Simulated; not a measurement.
# ZnSe: a sublattice displacement scan

The task, for ZnSe: map the energy as every Se atom is pushed off its site.

Program: an electronic-structure code. Level of theory: DFT r2SCAN, scalar-relativistic, plane waves, PAW. These are calculated values, not measurements.

## Step 1: The system as given

Symmetry: F-43m, No. 216, cubic system. Conventional cell: a = 5.668 Å, b = 5.668 Å, c = 5.668 Å, α = 90.00°, β = 90.00°, γ = 90.00°. Zn (site symmetry -43m) has 4 Se at 2.45 Å as nearest neighbours. Se (site symmetry -43m) is surrounded by 4 Zn at 2.45 Å.

As a file:

```
Zn Se
1.0
     0.00000    2.83380    2.83380
     2.83380    0.00000    2.83380
     2.83380    2.83380    0.00000
Zn Se
1 1
Direct
  0.00000 0.00000 0.00000
  0.75000 0.75000 0.75000
```

No relaxation comes first: the listed cell is the starting point.

## Step 2: The reference cell

The reference gives a free energy of -8805.4986 eV, pressure -0.08 GPa, largest force 0.000 eV/Å and gap on the mesh 1.86 eV. It was computed beforehand with the settings of the runs below.

## Step 3: The scan: a sublattice displacement scan

Every Se atom is moved by x along the Cartesian unit vector (0.000, -0.707, -0.707); the cell and all other atoms stay fixed. Forces below are components along that vector, summed over the moved atoms.

## Step 4: At x = -0.200 Å

The input, input.yaml:

```yaml
crystal:
  lattice:
    - [0.0, 2.8338, 2.8338]
    - [2.8338, 0.0, 2.8338]
    - [2.8338, 2.8338, 0.0]
  atoms:
    - { symbol: Zn, position: [0.0, 0.0, 0.0] }
    - { symbol: Se, position: [0.7999052002, 0.75, 0.75] }
basis:
  ecutwfc: 500
kpoints:
  mp_grid: { grid: [8, 8, 8] }
hamiltonian:
  xc: r2scan
scf:
  occupations: { method: gaussian, width: 0.05 }
output:
  forces: true
  stress: true
  eigenvalues: true
```

On the command line:

```
dft run input.yaml --threads 1 --pin off --max-ram 2560MiB --backend cpu --events-out ev --progress --plain --runs-dir out
```

Standard output (excerpt; [...] marks lines left out):

```text
Warning: RAYON_NUM_THREADS=1 ignored (pool sized by the plan → 1); use --threads N
[...]
Pseudopotentials: kind: paw
Pseudopotential: Zn, paw, valence charge 12, recommended cutoff 500 eV (meta_gga), Zn.paw
Pseudopotential: Se, paw, valence charge 16, recommended cutoff 500 eV (meta_gga), Se.paw
Functional definition: r2SCAN
[...]
Crystal: 2 atoms, lattice volume = 45.513 Å³
Basis set: ecut = 500 eV, 1139 PW (Γ), exchange–correlation on 120×120×120 points (64 copies of the dense FFT grid, shifted against one another)
Bands: 18, of which v1, the nominal top of the filled ones, is band 14 counted from 1 (13 counted from 0)
Symmetry: 2 space group operations
Space group: Cm (ITA 8), of the structure as read, at distance tolerance 3.6e-5 Å
k-points: 150 of 512 (time reversal used)
[...]
SCF iter   1: F=—  HF=-8805.389250 eV  |F-HF|=—  |Δ(HF+E_count)|=         —  Δρ=1.40e-2  dr2=4.15e-2  dr2_τ=6.02e-3  ethr=1.77e-3  ⟨swp⟩=5.6  Hψ=13978  notcnv=0
[...]
SCF iter   7: F=-8805.385941 eV  HF=-8805.385941 eV  |F-HF|=2.14e-9  |Δ(HF+E_count)|=   3.56e-8  Δρ=8.41e-6  dr2=2.29e-8  dr2_τ=8.20e-11  ethr=3.57e-10  ⟨swp⟩=3.0  Hψ=10083  notcnv=0
[...]
SCF converged after 7 iterations
Free energy (F): -8805.385941 eV
[...]
E sigma→0 (E₀):  -8805.385941 eV
Fermi energy:    7.484060 eV
[...]
--- Forces (eV/Å), atoms counted from 1 ---
  atom   1  Zn     0.41569553     0.81929632     0.81929632
  atom   2  Se    -0.41569522    -0.81928258    -0.81928258
[...]
--- Stress (GPa, compression-positive) ---
        1.425951       2.833437       2.833437
        2.833437       0.839818       1.344114
        2.833437       1.344114       0.839818
  P = ⅓ Tr σ = 1.0352 GPa (10.352 kbar)
--- Band table (eV; the first three rows and the last of 150) ---
  k-point 0: bands = ["-41.1196", "-41.1131", "-41.0946", "-41.0798", "-41.0795", "-7.2806", "-0.4010", "-0.2957", "-0.1806", "0.1083", "0.1134", "6.1840", "6.4988", "6.6197", "8.3485", "12.7344", "12.7621", "13.0528"]
[...]
```

It took 11 s on 1 thread of Intel Xeon 6975P-C (Granite Rapids), shared host; peak memory 0.6 GiB.

## Step 5: At x = 0.150 Å

Changes to input.yaml since step 4:

```diff
@@ -7,3 +7,3 @@
     - { symbol: Zn, position: [0.0, 0.0, 0.0] }
-    - { symbol: Se, position: [0.7999052002, 0.75, 0.75] }
+    - { symbol: Se, position: [0.7125710999, 0.75, 0.75] }
 basis:
```

On the command line:

```
dft run input.yaml --threads 1 --pin off --max-ram 2560MiB --backend cpu --events-out ev --progress --plain --runs-dir out
```

Standard output (excerpt; [...] marks lines left out):

```text
Warning: RAYON_NUM_THREADS=1 ignored (pool sized by the plan → 1); use --threads N
[...]
Pseudopotentials: kind: paw
Pseudopotential: Zn, paw, valence charge 12, recommended cutoff 500 eV (meta_gga), Zn.paw
Pseudopotential: Se, paw, valence charge 16, recommended cutoff 500 eV (meta_gga), Se.paw
Functional definition: r2SCAN
[...]
Crystal: 2 atoms, lattice volume = 45.513 Å³
Basis set: ecut = 500 eV, 1139 PW (Γ), exchange–correlation on 120×120×120 points (64 copies of the dense FFT grid, shifted against one another)
Bands: 18, of which v1, the nominal top of the filled ones, is band 14 counted from 1 (13 counted from 0)
Symmetry: 2 space group operations
Space group: Cm (ITA 8), of the structure as read, at distance tolerance 3.6e-5 Å
k-points: 150 of 512 (time reversal used)
[...]
SCF iter   1: F=—  HF=-8805.439458 eV  |F-HF|=—  |Δ(HF+E_count)|=         —  Δρ=1.40e-2  dr2=4.16e-2  dr2_τ=5.84e-3  ethr=1.77e-3  ⟨swp⟩=5.5  Hψ=13983  notcnv=0
[...]
SCF iter   7: F=-8805.436020 eV  HF=-8805.436020 eV  |F-HF|=4.29e-9  |Δ(HF+E_count)|=   3.89e-8  Δρ=9.42e-6  dr2=2.93e-8  dr2_τ=9.61e-11  ethr=3.57e-10  ⟨swp⟩=3.0  Hψ=9984  notcnv=0
[...]
SCF converged after 7 iterations
Free energy (F): -8805.436020 eV
[...]
E sigma→0 (E₀):  -8805.436020 eV
Fermi energy:    7.467631 eV
[...]
--- Forces (eV/Å), atoms counted from 1 ---
  atom   1  Zn     0.23146082    -0.59963301    -0.59963301
  atom   2  Se    -0.23145973     0.59962170     0.59962170
[...]
--- Stress (GPa, compression-positive) ---
        0.752640      -2.054159      -2.054159
       -2.054159       0.440425       0.760955
       -2.054159       0.760955       0.440425
  P = ⅓ Tr σ = 0.5445 GPa (5.445 kbar)
--- Band table (eV; the first three rows and the last of 150) ---
  k-point 0: bands = ["-41.1177", "-41.1126", "-41.0982", "-41.0875", "-41.0872", "-7.2651", "-0.3460", "-0.2649", "-0.1788", "0.1375", "0.1402", "6.2638", "6.4846", "6.5947", "8.3405", "12.7436", "12.7569", "12.9663"]
[...]
```

Run time: 11 s. Hardware: 1 thread of Intel Xeon 6975P-C (Granite Rapids), shared host; peak memory 0.6 GiB.

## Step 6: x = -0.100 Å

Changes to input.yaml since step 5:

```diff
@@ -7,3 +7,3 @@
     - { symbol: Zn, position: [0.0, 0.0, 0.0] }
-    - { symbol: Se, position: [0.7125710999, 0.75, 0.75] }
+    - { symbol: Se, position: [0.7749526001, 0.75, 0.75] }
 basis:
```

On the command line:

```
dft run input.yaml --threads 1 --pin off --max-ram 2560MiB --backend cpu --events-out ev --progress --plain --runs-dir out
```

Standard output (excerpt; [...] marks lines left out):

```text
Warning: RAYON_NUM_THREADS=1 ignored (pool sized by the plan → 1); use --threads N
[...]
Pseudopotentials: kind: paw
Pseudopotential: Zn, paw, valence charge 12, recommended cutoff 500 eV (meta_gga), Zn.paw
Pseudopotential: Se, paw, valence charge 16, recommended cutoff 500 eV (meta_gga), Se.paw
Functional definition: r2SCAN
[...]
Crystal: 2 atoms, lattice volume = 45.513 Å³
Basis set: ecut = 500 eV, 1139 PW (Γ), exchange–correlation on 120×120×120 points (64 copies of the dense FFT grid, shifted against one another)
Bands: 18, of which v1, the nominal top of the filled ones, is band 14 counted from 1 (13 counted from 0)
Symmetry: 2 space group operations
Space group: Cm (ITA 8), of the structure as read, at distance tolerance 3.6e-5 Å
k-points: 150 of 512 (time reversal used)
[...]
SCF iter   1: F=—  HF=-8805.474541 eV  |F-HF|=—  |Δ(HF+E_count)|=         —  Δρ=1.40e-2  dr2=4.16e-2  dr2_τ=5.72e-3  ethr=1.77e-3  ⟨swp⟩=5.6  Hψ=13969  notcnv=0
[...]
SCF iter   7: F=-8805.471040 eV  HF=-8805.471040 eV  |F-HF|=6.66e-9  |Δ(HF+E_count)|=   4.28e-8  Δρ=1.04e-5  dr2=3.67e-8  dr2_τ=1.15e-10  ethr=3.57e-10  ⟨swp⟩=3.1  Hψ=10079  notcnv=0
[...]
SCF converged after 7 iterations
Free energy (F): -8805.471040 eV
[...]
E sigma→0 (E₀):  -8805.471040 eV
Fermi energy:    7.447527 eV
[...]
--- Forces (eV/Å), atoms counted from 1 ---
  atom   1  Zn     0.10211892     0.39265013     0.39265013
  atom   2  Se    -0.10211866    -0.39264134    -0.39264134
[...]
--- Stress (GPa, compression-positive) ---
        0.287417       1.335653       1.335653
        1.335653       0.154191       0.339741
        1.335653       0.339741       0.154191
  P = ⅓ Tr σ = 0.1986 GPa (1.986 kbar)
--- Band table (eV; the first three rows and the last of 150) ---
  k-point 0: bands = ["-41.1151", "-41.1112", "-41.1010", "-41.0945", "-41.0937", "-7.2542", "-0.2982", "-0.2431", "-0.1859", "0.1586", "0.1597", "6.3380", "6.4743", "6.5607", "8.3343", "12.7417", "12.7733", "12.8925"]
[...]
```

Wall time 11 s (1 thread of Intel Xeon 6975P-C (Granite Rapids), shared host); peak memory 0.6 GiB.

## Step 7: At x = 0.050 Å

Changes to input.yaml since step 6:

```diff
@@ -7,3 +7,3 @@
     - { symbol: Zn, position: [0.0, 0.0, 0.0] }
-    - { symbol: Se, position: [0.7749526001, 0.75, 0.75] }
+    - { symbol: Se, position: [0.7375237, 0.75, 0.75] }
 basis:
```

On the command line:

```
dft run input.yaml --threads 1 --pin off --max-ram 2560MiB --backend cpu --events-out ev --progress --plain --runs-dir out
```

Standard output (excerpt; [...] marks lines left out):

```text
Warning: RAYON_NUM_THREADS=1 ignored (pool sized by the plan → 1); use --threads N
[...]
Pseudopotentials: kind: paw
Pseudopotential: Zn, paw, valence charge 12, recommended cutoff 500 eV (meta_gga), Zn.paw
Pseudopotential: Se, paw, valence charge 16, recommended cutoff 500 eV (meta_gga), Se.paw
Functional definition: r2SCAN
[...]
Crystal: 2 atoms, lattice volume = 45.513 Å³
Basis set: ecut = 500 eV, 1139 PW (Γ), exchange–correlation on 120×120×120 points (64 copies of the dense FFT grid, shifted against one another)
Bands: 18, of which v1, the nominal top of the filled ones, is band 14 counted from 1 (13 counted from 0)
Symmetry: 2 space group operations
Space group: Cm (ITA 8), of the structure as read, at distance tolerance 3.6e-5 Å
k-points: 150 of 512 (time reversal used)
[...]
SCF iter   1: F=—  HF=-8805.495312 eV  |F-HF|=—  |Δ(HF+E_count)|=         —  Δρ=1.40e-2  dr2=4.16e-2  dr2_τ=5.64e-3  ethr=1.77e-3  ⟨swp⟩=5.5  Hψ=13944  notcnv=0
[...]
SCF iter   7: F=-8805.491749 eV  HF=-8805.491749 eV  |F-HF|=7.50e-9  |Δ(HF+E_count)|=   3.88e-8  Δρ=1.09e-5  dr2=4.03e-8  dr2_τ=1.28e-10  ethr=3.57e-10  ⟨swp⟩=3.1  Hψ=10063  notcnv=0
[...]
SCF converged after 7 iterations
Free energy (F): -8805.491749 eV
[...]
E sigma→0 (E₀):  -8805.491749 eV
Fermi energy:    7.424019 eV
[...]
--- Forces (eV/Å), atoms counted from 1 ---
  atom   1  Zn     0.02541658    -0.19418395    -0.19418395
  atom   2  Se    -0.02541585     0.19417951     0.19417951
[...]
--- Stress (GPa, compression-positive) ---
        0.014600      -0.657682      -0.657682
       -0.657682      -0.017877       0.085164
       -0.657682       0.085164      -0.017877
  P = ⅓ Tr σ = -0.0071 GPa (-0.071 kbar)
--- Band table (eV; the first three rows and the last of 150) ---
  k-point 0: bands = ["-41.1117", "-41.1092", "-41.1036", "-41.0999", "-41.0990", "-7.2476", "-0.2580", "-0.2300", "-0.2016", "0.1713", "0.1716", "6.4057", "6.4680", "6.5177", "8.3303", "12.7562", "12.7833", "12.8323"]
[...]
```

Wall time 12 s (1 thread of Intel Xeon 6975P-C (Granite Rapids), shared host); peak memory 0.6 GiB.

## Step 8: At x = 0.175 Å

Changes to input.yaml since step 7:

```diff
@@ -7,3 +7,3 @@
     - { symbol: Zn, position: [0.0, 0.0, 0.0] }
-    - { symbol: Se, position: [0.7375237, 0.75, 0.75] }
+    - { symbol: Se, position: [0.7063329499, 0.75, 0.75] }
 basis:
```

On the command line:

```
dft run input.yaml --threads 1 --pin off --max-ram 2560MiB --backend cpu --events-out ev --progress --plain --runs-dir out
```

Standard output (excerpt; [...] marks lines left out):

```text
[...]
SCF converged after 7 iterations
Free energy (F): -8805.412921 eV
[...]
E sigma→0 (E₀):  -8805.412921 eV
Fermi energy:    7.476320 eV
[...]
--- Forces (eV/Å), atoms counted from 1 ---
  atom   1  Zn     0.31654040    -0.70762241    -0.70762241
  atom   2  Se    -0.31653953     0.70760950     0.70760950
[...]
--- Stress (GPa, compression-positive) ---
        1.062067      -2.434935      -2.434935
       -2.434935       0.626067       1.032661
       -2.434935       1.032661       0.626067
  P = ⅓ Tr σ = 0.7714 GPa (7.714 kbar)
--- Band table (eV; the first three rows and the last of 150) ---
  k-point 0: bands = ["-41.1187", "-41.1129", "-41.0965", "-41.0836", "-41.0836", "-7.2723", "-0.3727", "-0.2792", "-0.1786", "0.1239", "0.1277", "6.2245", "6.4913", "6.6083", "8.3443", "12.7464", "12.7507", "13.0081"]
[...]
```

Run time: 11 s. Hardware: 1 thread of Intel Xeon 6975P-C (Granite Rapids), shared host; peak memory 0.6 GiB.

## Step 9: Point x = 0.125 Å

Changes to input.yaml since step 8:

```diff
@@ -7,3 +7,3 @@
     - { symbol: Zn, position: [0.0, 0.0, 0.0] }
-    - { symbol: Se, position: [0.7063329499, 0.75, 0.75] }
+    - { symbol: Se, position: [0.7188092499, 0.75, 0.75] }
 basis:
@@ -20 +20,5 @@
   eigenvalues: true
+  write_density: true
+  write_potential: true
+  elf: true
+  volumetric_format: npy
```

On the command line:

```
dft run input.yaml --threads 1 --pin off --max-ram 2560MiB --backend cpu --events-out ev --progress --plain --runs-dir out
```

Standard output (excerpt; [...] marks lines left out):

```text
[...]
SCF converged after 7 iterations
Free energy (F): -8805.455359 eV
[...]
E sigma→0 (E₀):  -8805.455359 eV
Fermi energy:    7.458024 eV
[...]
--- Forces (eV/Å), atoms counted from 1 ---
  atom   1  Zn     0.16009020    -0.49481451    -0.49481451
  atom   2  Se    -0.16008966     0.49480534     0.49480534
[...]
--- Stress (GPa, compression-positive) ---
        0.495135      -1.688575      -1.688575
       -1.688575       0.283079       0.529766
       -1.688575       0.529766       0.283079
  P = ⅓ Tr σ = 0.3538 GPa (3.538 kbar)
--- Band table (eV; the first three rows and the last of 150) ---
  k-point 0: bands = ["-41.1165", "-41.1120", "-41.0997", "-41.0911", "-41.0906", "-7.2591", "-0.3212", "-0.2529", "-0.1812", "0.1491", "0.1509", "6.3016", "6.4790", "6.5789", "8.3372", "12.7406", "12.7659", "12.9278"]
[...]
```

Run time: 15 s. Hardware: 1 thread of Intel Xeon 6975P-C (Granite Rapids), shared host; peak memory 0.59 GiB.

The maps below are laid out on this run's own conventional cell (a, b, c = 6.941, 4.008, 4.008 Å).

Density in a lattice plane of the grid's cell (edges 6.94 and 4.01 Å, at 0.000 of the third edge), which holds Zn and Se.

Ten even steps from '0' (0.01 e/Å³) to '9' (46.22 e/Å³):
```
300000000000000000000013
000000000000000000000000
000000000000000000000000
000000000000000000000000
000000000000000000000000
000000000000000000000000
000000000000000000000000
000000000000000000121000
000000000000000003751000
000000000000000015620000
331000000000000011100000
940000000000000000000004
```
Columns run along the first of these edges and rows up along the second, over one cell in 24 and 12 even steps from the bottom left corner. Atoms in the plane (fractional): Zn at (0.00, 0.00), Se at (0.75, 0.22).

ELF in the same plane.

Ten even steps from ' ' (0.00) to '@' (0.84):
```
    ::....          ..--**%%%%%%%%%%%%++::..    
........            ..--++**######**==::....    
......                ..--======--::............
--::..                    ......  ..::::--------
**--..                            --++##%%%%%%##
**--..                        ..==##@@@@@@@@@@%%
**--..........              ..==##%%@@@@@@@@@@%%
==::..........            ..++##%%%%++==**%%@@%%
::::::::......          ..==##%%%%==..::##@@@@++
..    ........          --**%%%%**::::++@@@@++::
      ........        ::++%%@@%%**++##@@@@++::  
      ::....          --**%%@@@@%%@@@@@@++::    
```
Columns run along the first of these edges and rows up along the second, over one cell in 24 and 12 even steps from the bottom left corner. Atoms in the plane (fractional): Zn at (0.00, 0.00), Se at (0.75, 0.22).

Both are smooth fields of the valence electrons: close to the nuclei they are not physical.

Outside the cores ELF peaks at 0.84 on the Se–Zn line, 0.9 Å from Se.

## Step 10: Point x = 0.075 Å

Changes to input.yaml since step 9:

```diff
@@ -7,3 +7,3 @@
     - { symbol: Zn, position: [0.0, 0.0, 0.0] }
-    - { symbol: Se, position: [0.7188092499, 0.75, 0.75] }
+    - { symbol: Se, position: [0.7312855499, 0.75, 0.75] }
 basis:
@@ -20,5 +20 @@
   eigenvalues: true
-  write_density: true
-  write_potential: true
-  elf: true
-  volumetric_format: npy
```

On the command line:

```
dft run input.yaml --threads 1 --pin off --max-ram 2560MiB --backend cpu --events-out ev --progress --plain --runs-dir out
```

Standard output (excerpt; [...] marks lines left out):

```text
Warning: RAYON_NUM_THREADS=1 ignored (pool sized by the plan → 1); use --threads N
[...]
Pseudopotentials: kind: paw
Pseudopotential: Zn, paw, valence charge 12, recommended cutoff 500 eV (meta_gga), Zn.paw
Pseudopotential: Se, paw, valence charge 16, recommended cutoff 500 eV (meta_gga), Se.paw
Functional definition: r2SCAN
[...]
Crystal: 2 atoms, lattice volume = 45.513 Å³
Basis set: ecut = 500 eV, 1139 PW (Γ), exchange–correlation on 120×120×120 points (64 copies of the dense FFT grid, shifted against one another)
Bands: 18, of which v1, the nominal top of the filled ones, is band 14 counted from 1 (13 counted from 0)
Symmetry: 2 space group operations
Space group: Cm (ITA 8), of the structure as read, at distance tolerance 3.6e-5 Å
k-points: 150 of 512 (time reversal used)
[...]
SCF iter   1: F=—  HF=-8805.486674 eV  |F-HF|=—  |Δ(HF+E_count)|=         —  Δρ=1.40e-2  dr2=4.16e-2  dr2_τ=5.67e-3  ethr=1.77e-3  ⟨swp⟩=5.6  Hψ=13975  notcnv=0
[...]
SCF iter   7: F=-8805.483148 eV  HF=-8805.483148 eV  |F-HF|=6.95e-9  |Δ(HF+E_count)|=   3.96e-8  Δρ=1.07e-5  dr2=3.81e-8  dr2_τ=1.21e-10  ethr=3.57e-10  ⟨swp⟩=3.1  Hψ=10029  notcnv=0
[...]
SCF converged after 7 iterations
Free energy (F): -8805.483148 eV
[...]
E sigma→0 (E₀):  -8805.483148 eV
Fermi energy:    7.436181 eV
[...]
--- Forces (eV/Å), atoms counted from 1 ---
  atom   1  Zn     0.05729336    -0.29261547    -0.29261547
  atom   2  Se    -0.05729292     0.29260861     0.29260861
[...]
--- Stress (GPa, compression-positive) ---
        0.127694      -0.992865      -0.992865
       -0.992865       0.053843       0.191405
       -0.992865       0.191405       0.053843
  P = ⅓ Tr σ = 0.0785 GPa (0.785 kbar)
--- Band table (eV; the first three rows and the last of 150) ---
  k-point 0: bands = ["-41.1135", "-41.1102", "-41.1023", "-41.0975", "-41.0965", "-7.2504", "-0.2772", "-0.2355", "-0.1927", "0.1660", "0.1666", "6.3727", "6.4706", "6.5403", "8.3320", "12.7469", "12.7791", "12.8606"]
[...]
```

Run time: 11 s. Hardware: 1 thread of Intel Xeon 6975P-C (Granite Rapids), shared host; peak memory 0.6 GiB.

## Step 11: Point x = 0.025 Å

Changes to input.yaml since step 10:

```diff
@@ -7,3 +7,3 @@
     - { symbol: Zn, position: [0.0, 0.0, 0.0] }
-    - { symbol: Se, position: [0.7312855499, 0.75, 0.75] }
+    - { symbol: Se, position: [0.74376185, 0.75, 0.75] }
 basis:
```

On the command line:

```
dft run input.yaml --threads 1 --pin off --max-ram 2560MiB --backend cpu --events-out ev --progress --plain --runs-dir out
```

Standard output (excerpt; [...] marks lines left out):

```text
[...]
SCF converged after 7 iterations
Free energy (F): -8805.496891 eV
[...]
E sigma→0 (E₀):  -8805.496891 eV
Fermi energy:    7.411083 eV
[...]
--- Forces (eV/Å), atoms counted from 1 ---
  atom   1  Zn     0.00634695    -0.09682392    -0.09682392
  atom   2  Se    -0.00634688     0.09682180     0.09682180
[...]
--- Stress (GPa, compression-positive) ---
       -0.052859      -0.327573      -0.327573
       -0.327573      -0.060926       0.021305
       -0.327573       0.021305      -0.060926
  P = ⅓ Tr σ = -0.0582 GPa (-0.582 kbar)
--- Band table (eV; the first three rows and the last of 150) ---
  k-point 0: bands = ["-41.1097", "-41.1081", "-41.1054", "-41.1012", "-41.1008", "-7.2460", "-0.2408", "-0.2268", "-0.2126", "0.1745", "0.1746", "6.4368", "6.4664", "6.4928", "8.3293", "12.7695", "12.7858", "12.8076"]
[...]
```

Wall time 11 s (1 thread of Intel Xeon 6975P-C (Granite Rapids), shared host); peak memory 0.6 GiB.

## Step 12: Results of the scan

The scan, with free energies counted from the undisturbed cell:

| x (Å) | ΔE (meV/cell) | force on the moved atoms (eV/Å) | pressure (GPa) | gap on the mesh (eV) |
| --- | --- | --- | --- | --- |
| -0.200 | 112.7 | 1.159 | 1.0 | 1.73 |
| -0.100 | 27.6 | 0.555 | 0.2 | 1.77 |
| 0.000 | 0.0 | 0.000 | -0.1 | 1.86 |
| 0.025 | 1.7 | -0.137 | -0.1 | 1.84 |
| 0.050 | 6.9 | -0.275 | 0.0 | 1.81 |
| 0.075 | 15.5 | -0.414 | 0.1 | 1.79 |
| 0.125 | 43.2 | -0.700 | 0.4 | 1.76 |
| 0.150 | 62.6 | -0.848 | 0.5 | 1.75 |
| 0.175 | 85.7 | -1.001 | 0.8 | 1.74 |

Not run, since symmetry makes them alike: 0.200 repeats -0.200, -0.150 repeats 0.150, 0.100 repeats -0.100, -0.050 repeats 0.050. Energy, pressure and gap are the same there.

## Step 13: Results

| quantity | value |
| --- | --- |
| force constant along x, from the points at -0.100, 0 and 0.025 Å | 5.49 eV/Å² |

**Reading.** Near the site the force constant is 5.49 eV/Å². The undisturbed cell stays the lowest of the sampled points. The gap on the mesh stays between 1.73 and 1.86 eV.
